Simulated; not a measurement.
Runs of the program on LiO. Symmetry: Pm-3m, No. 221, cubic system. The conventional cell has a = 2.538 Å, b = 2.538 Å, c = 2.538 Å, α = 90.00°, β = 90.00°, γ = 90.00°. Around O (site symmetry m-3m) lie 8 Li at 2.20 Å. Li (site symmetry m-3m) is surrounded by 8 O at 2.20 Å. The cell comes from a database or a generator and needn't be the stable form of this composition.

```csv
level,cutoff (eV),gap on the mesh (eV),pressure (GPa),relaxed volume (Å³/atom)
BLYP,420,none,0.0,(a)
RPBE,420,none,0.0,(b)
r2SCAN+rVV10,500,none,0.0,7.37
PBEsol,420,none,0.0,7.39
r2SCAN+D4,500,none,0.0,7.38
```

Alike in all rows: task relaxation of cell and atoms; potentials or basis built-in PAW; no spin polarisation; cell relaxed; k mesh 10 × 10 × 10; smearing fermi-dirac 0.05 eV.

Fill in the values left out.

(a) 7.96; (b) 8.15.

Caveats: the plane-wave basis is chosen anew once the cell has moved, so the energies of steps on either side of that aren't comparable; an odd number of electrons without spin polarisation forces a metal; a magnetic or distorted state may lie lower; the PAW data sets come from PBE, with cores solved anew for the run's functional, which leaves a small shift of forces and pressure; pairwise dispersion overbinds metals, which lowers pressure and volume (some runs).

A gap of «none» marks a metal or a gap under the smearing width.

Runs at the PBE level aren't shown here.

Time and hardware: 5 timed runs behind this (inputs of 2 atoms) took 1.8 to 9.6 s of wall time each (median 3 s), on 2 threads of Arm Neoverse V1. For example: RPBE cell relaxation, 1.8 s; BLYP cell relaxation, 2.9 s; PBEsol cell relaxation, 3 s; r2SCAN+D4 cell relaxation, 9.6 s. This isn't a like-for-like benchmark. The hosts were shared, and the program was a development build.
